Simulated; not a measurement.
# LiO: how the settings move a single-point run

How sensitive is a single-point run of LiO to its settings? A reference run comes first, then one run with altered input.

Method: reference: DFT, PBE, PAW with the program's default frozen-core files, scalar-relativistic.

## (1) The structure to begin with

Symmetry: Pm-3m, No. 221, cubic system. Conventional cell: a = 2.538 Å, b = 2.538 Å, c = 2.538 Å, α = 90.00°, β = 90.00°, γ = 90.00°. Li (site symmetry m-3m) is surrounded by 8 O at 2.20 Å. O (site symmetry m-3m) has 8 Li at 2.20 Å as nearest neighbours.

Structure file:

```
CELL_PARAMETERS angstrom
2.53812 0.00000 0.00000
0.00000 2.53812 0.00000
0.00000 0.00000 2.53812
ATOMIC_POSITIONS crystal
Li 0.50000 0.50000 0.50000
O 0.00000 0.00000 0.00000
```

## (2) Baseline

Contents of input.yaml:

```yaml
crystal:
  lattice:
    - [2.538121, 0.0, 0.0]
    - [0.0, 2.538121, 0.0]
    - [0.0, 0.0, 2.538121]
  atoms:
    - { symbol: Li, position: [0.5, 0.5, 0.5] }
    - { symbol: O, position: [0.0, 0.0, 0.0], spin: 1.0 }
magnetization:
  spin_polarized: true
kpoints:
  mp_grid: { grid: [11, 11, 11] }
scf:
  occupations: { method: fermi_dirac, width: 0.05 }
  lower_state_search: "off"
hamiltonian:
  xc: pbe
  pseudopotentials: { kind: paw }
output:
  forces: true
  stress: true
  eigenvalues: true
  populations: true
  dos: { projected: true, de: 0.1, e_range: [-8, 5] }
  write_density: true
  write_potential: true
  elf: true
  volumetric_format: npy
```

On the command line:

```console
> dft run input.yaml --threads 1 --pin off --max-ram 3072MiB --backend cpu --events-out ev --progress --plain --runs-dir out
```

From the output:

```text
[...]
Basis set: ecut = 420 eV, 305 PW (Γ), exchange–correlation on 36×36×36 points (8 copies of the dense FFT grid, shifted against one another)
[...]
Magnetic group: BNS 221.92 (UNI 1594), of the structure as read, at distance tolerance 2.5e-5 Å
k-points: 56 of 1331
[...]
SCF iter   1: F=—  HF=-771.643862 eV  |F-HF|=—  |Δ(HF+E_count)|=         —  Δρ=2.68e-2 (↑1.94e-2 ↓2.68e-2)  dr2=1.63e-1  dr2_m=1.53e-2  M=0.960 μB ∫|m|=0.976 μB  β_m=1.00  ethr=1.77e-3  ⟨swp⟩=1.0  Hψ=8024  notcnv=0
preconditioner: auto → none  [metal: Δε(μ)=0.036 eV  Ē_g=19.008 eV  σ=0.050 eV  W_gap=0.17  n_scr=0 (ndim 8)  ℏωp=24.3 eV  f_vac=0.000  D(μ)=0.51/eV (n_scr^D=0)]
SCF iter   2: F=—  HF=-771.625075 eV  |F-HF|=—  |Δ(HF+E_count)|=   1.88e-2  Δρ=1.41e-2 (↑1.39e-2 ↓1.41e-2)  dr2=5.45e-2  dr2_m=3.40e-3  M=0.981 μB ∫|m|=1.009 μB  β_m=1.00  ethr=1.77e-3  ⟨swp⟩=2.1  Hψ=1563  notcnv=0
[...]
SCF iter   9: F=—  HF=-771.648486 eV  |F-HF|=—  |Δ(HF+E_count)|=   1.02e-6  Δρ=4.24e-5 (↑7.96e-6 ↓4.24e-5)  dr2=1.42e-7  dr2_m=9.36e-8  M=0.997 μB ∫|m|=1.032 μB  β_m=0.72  ethr=1.86e-8  ⟨swp⟩=2.0  Hψ=1384  notcnv=0
SCF iter  10: F=-771.648486 eV  HF=-771.648486 eV  |F-HF|=2.58e-10  |Δ(HF+E_count)|=   1.83e-8  Δρ=4.44e-6 (↑1.85e-6 ↓4.44e-6)  dr2=1.01e-9  dr2_m=1.39e-9  M=0.997 μB ∫|m|=1.032 μB  ethr=1.11e-9  ⟨swp⟩=6.2  Hψ=4680  notcnv=0
[...]
SCF converged after 10 iterations
Magnetization: 0.9969 μB (4.9984 up, 4.0016 down)
[...]
Free energy (F): -771.648486 eV
[...]
E sigma→0 (E₀):  -771.647488 eV
[...]
Fermi energy:    3.705670 eV
[...]
  P = ⅓ Tr σ = -0.8511 GPa (-8.511 kbar)
[...]
```

Run time: 2.2 s. Hardware: 1 thread of Arm Neoverse V1, shared host; peak memory 0.24 GiB.

## (3) Variant: starting moments

Contents of input.yaml:

```yaml
crystal:
  lattice:
    - [2.538121, 0.0, 0.0]
    - [0.0, 2.538121, 0.0]
    - [0.0, 0.0, 2.538121]
  atoms:
    - { symbol: Li, position: [0.5, 0.5, 0.5] }
    - { symbol: O, position: [0.0, 0.0, 0.0], spin: 0.01 }
magnetization:
  spin_polarized: true
kpoints:
  mp_grid: { grid: [11, 11, 11] }
scf:
  occupations: { method: fermi_dirac, width: 0.05 }
  lower_state_search: "off"
hamiltonian:
  xc: pbe
  pseudopotentials: { kind: paw }
output:
  forces: true
  stress: true
  eigenvalues: true
```

On the command line:

```console
> dft run input.yaml --threads 1 --pin off --max-ram 3072MiB --backend cpu --events-out ev --progress --plain --runs-dir out
```

The program printed:

```text
Engine: dft
Pseudopotentials: kind: paw
Pseudopotential: Li, paw, valence charge 3, recommended cutoff 420 eV (normal)
Pseudopotential: O, paw, valence charge 6, recommended cutoff 420 eV (normal)
Functional definition: PBE
  parameter kappa = 0.804
  parameter beta = 0.06672455060314922
  exchange = pbe_x(kappa = kappa, mu = beta*pi^2/3)
  correlation = pbe_c(beta = beta)
Crystal: 2 atoms, lattice volume = 16.351 Å³
Basis set: ecut = 420 eV, 305 PW (Γ), exchange–correlation on 36×36×36 points (8 copies of the dense FFT grid, shifted against one another)
Bands: 9, of which v1, the nominal top of the filled ones, is band 5 counted from 1 (4 counted from 0)
Symmetry: 48 space group operations
Space group: Pm-3m (ITA 221), of the structure as read, at distance tolerance 2.5e-5 Å
Magnetic group: BNS 221.92 (UNI 1594), of the structure as read, at distance tolerance 2.5e-5 Å
k-points: 56 of 1331
Non-local potential: Li, projectors of the file, l = 0: 3, l = 1: 2, l = 2: 1
Non-local potential: O, projectors of the file, l = 0: 2, l = 1: 2, l = 2: 1
PAW form: soft (Blöchl's): semilocal exchange-correlation on the pseudo side does not see the compensation charge
PAW one-centre angular grid: Li, 110 points (default); XC on 64 Gauss nodes
PAW one-centre angular grid: O, 110 points (default); XC on 64 Gauss nodes
Initial density: superposition of atomic densities (chi_scale 0.1, normalization cell, long waves kept (reshape's long-wave potential 0.00 eV rms))
Starting moments: Σ|m| = 0.01 μB on 1 of 2 sites
Initial wavefunctions: pseudopotential atomic-orbital guess
Functional: x = pbe(κ = 0.804, μ = 0.2195149727645171), c = pbe(β = 0.06672455060314922)
iter 1 solved again at ethr=2.14e-3 eV; its pass at ethr=3.10e-3 eV (dr2=1.93e-1 eV) is discarded
SCF iter   1: F=—  HF=-771.578289 eV  |F-HF|=—  |Δ(HF+E_count)|=         —  Δρ=2.27e-2 (↑2.25e-2 ↓2.27e-2)  dr2=1.97e-1  dr2_m=7.56e-6  M=0.011 μB ∫|m|=0.011 μB  β_m=1.00  ethr=2.14e-3  ⟨swp⟩=1.0  Hψ=8022  notcnv=0
preconditioner: auto → none  [metal: Δε(μ)=0.027 eV  Ē_g=18.912 eV  σ=0.050 eV  W_gap=0.13  n_scr=0 (ndim 8)  ℏωp=24.3 eV  f_vac=0.000  D(μ)=1.55/eV (n_scr^D=18)]
SCF iter   2: F=—  HF=-771.543615 eV  |F-HF|=—  |Δ(HF+E_count)|=   3.47e-2  Δρ=1.33e-2 (↑1.32e-2 ↓1.33e-2)  dr2=5.53e-2  dr2_m=1.13e-5  M=0.014 μB ∫|m|=0.014 μB  β_m=1.00  ethr=2.14e-3  ⟨swp⟩=2.1  Hψ=1489  notcnv=0
SCF iter   3: F=—  HF=-771.548416 eV  |F-HF|=—  |Δ(HF+E_count)|=   4.80e-3  Δρ=6.63e-3 (↑6.63e-3 ↓6.47e-3)  dr2=1.33e-2  dr2_m=1.69e-5  M=0.018 μB ∫|m|=0.018 μB  β_m=1.00  ethr=6.15e-4  ⟨swp⟩=2.1  Hψ=1470  notcnv=0
SCF iter   4: F=—  HF=-771.553345 eV  |F-HF|=—  |Δ(HF+E_count)|=   4.93e-3  Δρ=9.62e-4 (↑8.00e-4 ↓9.62e-4)  dr2=2.24e-4  dr2_m=2.31e-5  M=0.022 μB ∫|m|=0.022 μB  β_m=1.00  ethr=1.47e-4  ⟨swp⟩=2.2  Hψ=1850  notcnv=0
SCF iter   5: F=—  HF=-771.553450 eV  |F-HF|=—  |Δ(HF+E_count)|=   1.05e-4  Δρ=8.35e-4 (↑6.24e-4 ↓8.35e-4)  dr2=1.06e-4  dr2_m=3.36e-5  M=0.027 μB ∫|m|=0.028 μB  β_m=1.00  ethr=2.49e-6  ⟨swp⟩=1.0  Hψ=1040  notcnv=0
SCF iter   6: F=—  HF=-771.553565 eV  |F-HF|=—  |Δ(HF+E_count)|=   1.15e-4  Δρ=5.88e-4 (↑5.88e-4 ↓5.74e-4)  dr2=3.47e-7  dr2_m=5.04e-5  M=0.034 μB ∫|m|=0.034 μB  β_m=1.00  ethr=1.18e-6  ⟨swp⟩=2.3  Hψ=1465  notcnv=0
SCF iter   7: F=—  HF=-771.553591 eV  |F-HF|=—  |Δ(HF+E_count)|=   2.59e-5  Δρ=7.15e-4 (↑7.15e-4 ↓7.09e-4)  dr2=6.36e-8  dr2_m=7.60e-5  M=0.041 μB ∫|m|=0.042 μB  β_m=1.00  ethr=3.85e-9  ⟨swp⟩=2.0  Hψ=1553  notcnv=0
SCF iter   8: F=—  HF=-771.553650 eV  |F-HF|=—  |Δ(HF+E_count)|=   5.84e-5  Δρ=8.77e-4 (↑8.75e-4 ↓8.77e-4)  dr2=3.77e-9  dr2_m=1.15e-4  M=0.051 μB ∫|m|=0.052 μB  β_m=1.00  ethr=7.07e-10  ⟨swp⟩=2.5  Hψ=1690  notcnv=0
SCF iter   9: F=—  HF=-771.553739 eV  |F-HF|=—  |Δ(HF+E_count)|=   8.92e-5  Δρ=1.08e-3 (↑1.08e-3 ↓1.07e-3)  dr2=1.44e-8  dr2_m=1.75e-4  M=0.063 μB ∫|m|=0.064 μB  β_m=1.00  ethr=4.18e-11  ⟨swp⟩=3.0  Hψ=1966  notcnv=0
SCF iter  10: F=—  HF=-771.553874 eV  |F-HF|=—  |Δ(HF+E_count)|=   1.36e-4  Δρ=1.34e-3 (↑1.34e-3 ↓1.33e-3)  dr2=1.08e-8  dr2_m=2.66e-4  M=0.078 μB ∫|m|=0.078 μB  β_m=1.00  ethr=4.18e-11  ⟨swp⟩=3.0  Hψ=1985  notcnv=0
SCF iter  11: F=—  HF=-771.554081 eV  |F-HF|=—  |Δ(HF+E_count)|=   2.06e-4  Δρ=1.66e-3 (↑1.66e-3 ↓1.64e-3)  dr2=5.43e-8  dr2_m=4.07e-4  M=0.096 μB ∫|m|=0.097 μB  β_m=1.00  ethr=4.18e-11  ⟨swp⟩=3.0  Hψ=2001  notcnv=0
SCF iter  12: F=—  HF=-771.554397 eV  |F-HF|=—  |Δ(HF+E_count)|=   3.16e-4  Δρ=2.08e-3 (↑2.08e-3 ↓2.01e-3)  dr2=6.83e-7  dr2_m=6.26e-4  M=0.118 μB ∫|m|=0.120 μB  β_m=1.00  ethr=4.18e-11  ⟨swp⟩=3.0  Hψ=1995  notcnv=0
SCF iter  13: F=—  HF=-771.554882 eV  |F-HF|=—  |Δ(HF+E_count)|=   4.86e-4  Δρ=2.60e-3 (↑2.60e-3 ↓2.49e-3)  dr2=1.87e-6  dr2_m=9.72e-4  M=0.146 μB ∫|m|=0.148 μB  β_m=1.00  ethr=4.18e-11  ⟨swp⟩=3.3  Hψ=2066  notcnv=0
SCF iter  14: F=—  HF=-771.555635 eV  |F-HF|=—  |Δ(HF+E_count)|=   7.53e-4  Δρ=3.29e-3 (↑3.29e-3 ↓3.09e-3)  dr2=5.89e-6  dr2_m=1.52e-3  M=0.182 μB ∫|m|=0.183 μB  β_m=1.00  ethr=4.18e-11  ⟨swp⟩=3.6  Hψ=2126  notcnv=0
SCF iter  15: F=—  HF=-771.556809 eV  |F-HF|=—  |Δ(HF+E_count)|=   1.17e-3  Δρ=4.14e-3 (↑4.14e-3 ↓3.84e-3)  dr2=1.36e-5  dr2_m=2.38e-3  M=0.226 μB ∫|m|=0.228 μB  β_m=1.00  ethr=4.18e-11  ⟨swp⟩=3.9  Hψ=2172  notcnv=0
SCF iter  16: F=—  HF=-771.558627 eV  |F-HF|=—  |Δ(HF+E_count)|=   1.82e-3  Δρ=5.14e-3 (↑5.14e-3 ↓4.67e-3)  dr2=3.33e-5  dr2_m=3.60e-3  M=0.279 μB ∫|m|=0.282 μB  β_m=1.00  ethr=4.18e-11  ⟨swp⟩=4.1  Hψ=2226  notcnv=0
SCF iter  17: F=—  HF=-771.561343 eV  |F-HF|=—  |Δ(HF+E_count)|=   2.72e-3  Δρ=6.14e-3 (↑6.14e-3 ↓5.44e-3)  dr2=7.18e-5  dr2_m=5.03e-3  M=0.343 μB ∫|m|=0.346 μB  β_m=1.00  ethr=4.18e-11  ⟨swp⟩=4.4  Hψ=2390  notcnv=0
SCF iter  18: F=—  HF=-771.565171 eV  |F-HF|=—  |Δ(HF+E_count)|=   3.83e-3  Δρ=7.13e-3 (↑7.13e-3 ↓6.11e-3)  dr2=1.51e-4  dr2_m=6.56e-3  M=0.415 μB ∫|m|=0.419 μB  β_m=1.00  ethr=4.18e-11  ⟨swp⟩=4.6  Hψ=2479  notcnv=0
SCF iter  19: F=—  HF=-771.570361 eV  |F-HF|=—  |Δ(HF+E_count)|=   5.19e-3  Δρ=8.28e-3 (↑8.28e-3 ↓6.83e-3)  dr2=3.06e-4  dr2_m=8.55e-3  M=0.496 μB ∫|m|=0.502 μB  β_m=1.00  ethr=4.18e-11  ⟨swp⟩=4.8  Hψ=2542  notcnv=0
SCF iter  20: F=—  HF=-771.577282 eV  |F-HF|=—  |Δ(HF+E_count)|=   6.92e-3  Δρ=9.58e-3 (↑9.58e-3 ↓7.53e-3)  dr2=6.03e-4  dr2_m=1.09e-2  M=0.589 μB ∫|m|=0.596 μB  β_m=1.00  ethr=4.18e-11  ⟨swp⟩=4.8  Hψ=2538  notcnv=0
SCF iter  21: F=—  HF=-771.586304 eV  |F-HF|=—  |Δ(HF+E_count)|=   9.02e-3  Δρ=1.11e-2 (↑1.11e-2 ↓8.24e-3)  dr2=1.15e-3  dr2_m=1.39e-2  M=0.692 μB ∫|m|=0.701 μB  β_m=1.00  ethr=4.18e-11  ⟨swp⟩=4.4  Hψ=2503  notcnv=0
SCF iter  22: F=—  HF=-771.597860 eV  |F-HF|=—  |Δ(HF+E_count)|=   1.16e-2  Δρ=1.24e-2 (↑1.24e-2 ↓8.53e-3)  dr2=2.04e-3  dr2_m=1.63e-2  M=0.803 μB ∫|m|=0.814 μB  β_m=1.00  ethr=4.18e-11  ⟨swp⟩=4.2  Hψ=2559  notcnv=0
SCF iter  23: F=—  HF=-771.610781 eV  |F-HF|=—  |Δ(HF+E_count)|=   1.29e-2  Δρ=1.12e-2 (↑1.12e-2 ↓6.52e-3)  dr2=3.07e-3  dr2_m=1.17e-2  M=0.891 μB ∫|m|=0.906 μB  β_m=1.00  ethr=4.18e-11  ⟨swp⟩=4.3  Hψ=2666  notcnv=0
SCF iter  24: F=—  HF=-771.622391 eV  |F-HF|=—  |Δ(HF+E_count)|=   1.16e-2  Δρ=8.68e-3 (↑8.68e-3 ↓3.34e-3)  dr2=3.88e-3  dr2_m=5.26e-3  M=0.944 μB ∫|m|=0.963 μB  β_m=0.30  ethr=4.18e-11  ⟨swp⟩=4.9  Hψ=2712  notcnv=0
Mixer restart at iter 24: flushing history
spin-set hold released at iteration 24 (site moments' squared step at or under half its running peak, from the soft ceiling on): the magnetisation degrees of freedom join the quasi-Newton model from the next iteration; the mixer history was flushed
SCF iter  25: F=—  HF=-771.632492 eV  |F-HF|=—  |Δ(HF+E_count)|=   1.01e-2  Δρ=6.52e-3 (↑6.52e-3 ↓4.95e-3)  dr2=3.41e-4  dr2_m=4.91e-3  M=0.959 μB ∫|m|=0.980 μB  β_m=0.65  ethr=4.18e-11  ⟨swp⟩=4.5  Hψ=2692  notcnv=0
SCF iter  26: F=—  HF=-771.648473 eV  |F-HF|=—  |Δ(HF+E_count)|=   1.60e-2  Δρ=5.21e-3 (↑5.21e-3 ↓1.19e-3)  dr2=2.01e-3  dr2_m=1.46e-3  M=0.993 μB ∫|m|=1.024 μB  β_m=0.64  ethr=4.18e-11  ⟨swp⟩=4.7  Hψ=3039  notcnv=0
SCF iter  27: F=—  HF=-771.648201 eV  |F-HF|=—  |Δ(HF+E_count)|=   2.73e-4  Δρ=4.36e-4 (↑4.29e-4 ↓4.36e-4)  dr2=5.72e-5  dr2_m=1.14e-5  M=0.998 μB ∫|m|=1.033 μB  β_m=0.68  ethr=4.18e-11  ⟨swp⟩=4.7  Hψ=2798  notcnv=0
SCF iter  28: F=—  HF=-771.648454 eV  |F-HF|=—  |Δ(HF+E_count)|=   2.53e-4  Δρ=3.99e-4 (↑3.96e-4 ↓3.99e-4)  dr2=4.00e-8  dr2_m=2.37e-5  M=0.997 μB ∫|m|=1.031 μB  β_m=0.79  ethr=4.18e-11  ⟨swp⟩=3.5  Hψ=1994  notcnv=0
SCF iter  29: F=—  HF=-771.648466 eV  |F-HF|=—  |Δ(HF+E_count)|=   1.15e-5  Δρ=5.38e-5 (↑5.28e-5 ↓5.38e-5)  dr2=1.32e-9  dr2_m=4.25e-7  M=0.997 μB ∫|m|=1.032 μB  β_m=0.87  ethr=4.18e-11  ⟨swp⟩=3.0  Hψ=1918  notcnv=0
iter 30 did not close the SCF: its close was put off for a magnetic moment that had not settled (scf_convergence_deferred on its scf_iter line)
SCF iter  30: F=-771.648486 eV  HF=-771.648486 eV  |F-HF|=4.20e-9  |Δ(HF+E_count)|=   2.01e-5  Δρ=5.44e-6 (↑5.44e-6 ↓4.81e-6)  dr2=4.04e-11  dr2_m=3.92e-9  M=0.997 μB ∫|m|=1.032 μB  β_m=0.88  ethr=1.47e-11  ⟨swp⟩=4.2  Hψ=4375  notcnv=0
SCF iter  31: F=-771.648486 eV  HF=-771.648486 eV  |F-HF|=1.16e-10  |Δ(HF+E_count)|=   4.93e-9  Δρ=4.93e-7 (↑4.93e-7 ↓3.72e-7)  dr2=1.30e-12  dr2_m=2.75e-11  M=0.997 μB ∫|m|=1.032 μB  ethr=1.00e-12  ⟨swp⟩=1.0  Hψ=2954  notcnv=0
SCF 1 converged in 31 iterations: F = -771.648486 eV  dr2 = 1.30e-12
SCF converged after 31 iterations
Magnetization: 0.9969 μB (4.9984 up, 4.0016 down)
Absolute magnetization: 1.0324 μB (∫|ρ↑−ρ↓|, with the PAW one-centre terms)
Spin contamination: 0.0053 ħ² per cell (⟨S²⟩ above its minimum at these occupations)
Per-site moments (μB) at R_I (Å): [(-0.006811457436735077, 0.9067068713499897), (0.9657074172135065, 0.9067068713499897)]
Free energy (F): -771.648486 eV
Harris-Foulkes:  -771.648486 eV  (|F-HF|=1.16e-10)
Internal energy: -771.646490 eV  (E = F + TS)
E sigma→0 (E₀):  -771.647488 eV
Entropy (-TS):   -0.001996 eV (-0.998 meV/atom)
Fermi energy:    3.705652 eV
--- Per-component energies (eV) ---
  E_band       = -97.071759
  E_kinetic    = 194.304161
  E_local      = -398.033990  (includes V_loc(G=0)·N_el)
  E_nonlocal   = 15.693643
  E_hartree    = 123.026312
  E_xc         = -84.160046
  E_vxc        = -107.449760  (∫ρ·V_xc dr)
  E_paw        = -178.402974  (= ΣΔE_a)
  E_vpaw       = -47.640781  (= ΣTr[D̂ρ^β])
  E_aug_tail   = 0.002331  (compensation charges beyond the density's cutoff)
  E_ewald      = -444.075927
  E_smearing   = -0.001996  (= −TS)
  E_closure    = 0.000000  (closes the sum)
  Σ components = -771.648486   (vs F -771.648486, Δ=0.00e0)
--- Forces (eV/Å), atoms counted from 1 ---
  atom   1  Li     0.00000000     0.00000000     0.00000000
  atom   2  O     -0.00000000    -0.00000000     0.00000000
  max |Σ_I F_I| component: 2.74e-30 eV/Å
--- Stress (GPa, compression-positive) ---
       -0.851273      -0.000000       0.000000
       -0.000000      -0.851273       0.000000
       -0.000000       0.000000      -0.851273
  P = ⅓ Tr σ = -0.8513 GPa (-8.513 kbar)
--- Band table (eV; the first three rows and the last of 112) ---
  k-point 0 ↑: bands = ["-39.7702", "-14.6417", "2.6938", "2.6938", "2.6938", "12.0520", "20.7102", "20.7102", "24.1187"]
  k-point 1 ↑: bands = ["-39.7660", "-14.5857", "2.3217", "2.7330", "2.7330", "12.2331", "20.0315", "20.8997", "24.0228"]
  k-point 2 ↑: bands = ["-39.7546", "-14.4301", "1.4130", "2.8430", "2.8430", "12.6007", "19.0598", "21.4672", "23.7478"]
  k-point 55 ↓: bands = ["-39.6556", "-10.4238", "2.0257", "2.1006", "2.1006", "13.4814", "13.4814", "13.5784", "28.1951"]
```

It took 4.6 s on 1 thread of Arm Neoverse V1, shared host; peak memory 0.24 GiB.

The changed input (spin start) leaves the energy the same to the digits printed.

## (4) Side by side

| run | ending | energy change | pressure (GPa) | abs. moment (μB) | force (eV/Å) | cycles | time |
| --- | --- | --- | --- | --- | --- | --- | --- |
| reference | converged | 0 | -0.9 | 1.03 | 0.00 | 10 | 2.2 s |
| 1: starting moments | converged | 0.0 meV/atom | -0.9 | 1.03 | 0.00 | 31 | 4.6 s |

Times don't compare one to one where runs were asked for different outputs or read a saved state (see the inputs); cycles may leave out searches for a lower state.

Residual by cycle in the longest SCF loop of each run; runs are numbered as in the table. The quantity is the density residual dr2, in eV.

```
cycle  reference    run 1
    1      0.163    0.197
    4     2.2e-4   2.2e-4
    6     4.5e-5   3.5e-7
    9     1.4e-7   1.4e-8
   12          -   6.8e-7
   15          -   1.4e-5
   17          -   7.2e-5
   20          -   6.0e-4
   23          -  0.00307
   26          -  0.00201
   28          -   4.0e-8
   31          -  1.3e-12
```

What this shows: The changed input (spin start) leaves the energy the same to the digits printed.
